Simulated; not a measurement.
**CaGe: levels along high-symmetry lines**

```
CELL_PARAMETERS angstrom
2.27940 -5.38724 0.00000
2.27940 5.38724 0.00000
0.00000 0.00000 4.02399
ATOMIC_POSITIONS crystal
Ca 0.63613 0.36387 0.25000
Ca 0.36387 0.63613 0.75000
Ge 0.92457 0.07543 0.25000
Ge 0.07543 0.92457 0.75000
```

Atom numbers follow the list: Ca1, Ca2, Ge3, Ge4.

Structure from Materials Project entry mp-2360 (possibly hypothetical), not relaxed further.

All numbers below come from DFT, r2SCAN, all-electron LAPW, scalar-relativistic.

Sampling and basis: a Γ-centred 9×9×9 k mesh, Fermi–Dirac smearing of 0.05 eV, basis error target 1 meV/atom, no spin polarisation.

Points in fractions of the reciprocal vectors of this cell: Γ (0, 0, 0), Y (-0.5, 0.5, 0), C0 (-0.295, 0.705, 0), Σ0 (0.295, 0.295, 0), Z (0, 0, 0.5), A0 (0.295, 0.295, 0.5), E0 (-0.295, 0.705, 0.5), T (-0.5, 0.5, 0.5). The path joins them by straight lines in the order Γ–Y–C0–Σ0–Γ–Z–A0–E0–T; legs that retrace an earlier one aren't tabulated. Energies are in eV from the Fermi level.

Q: Is there a gap?

A: none: bands cross the Fermi level, a metal.

Q: List the levels between -5 and 3 eV at the symmetry points.

A: 
Γ: -2.83, -2.31, -1.77, -0.07, 0.68, 1.10, 2.71, 2.91
Y: -2.24, -1.81, -1.24, -0.23, 0.15, 2.04, 2.08, 2.45, 2.55, 2.94
C0: -4.34, -2.05, -1.56, -1.49, 0.83, 1.61, 1.89, 2.79
Σ0: -4.34, -2.05, -1.56, -1.49, 0.83, 1.61, 1.89, 2.79
Z: -2.92 (×2), -1.45 (×2), -0.17 (×2), 2.93 (×2)
A0: -3.28 (×2), -2.28 (×2), 0.85 (×2), 3.00 (×2)
E0: -3.28 (×2), -2.28 (×2), 0.85 (×2), 3.00 (×2)
T: -3.93 (×2), -1.22 (×2), 1.21 (×2), 2.83 (×2)

Time and hardware: the run behind this (4 atoms in its input) took 4 min of wall time on one thread (processor not recorded). Launch command: `dft run input.yaml --threads 1 --pin off --max-ram 4096MiB --backend cpu --events-out ev --progress --plain --runs-dir out`. The program was a development build.
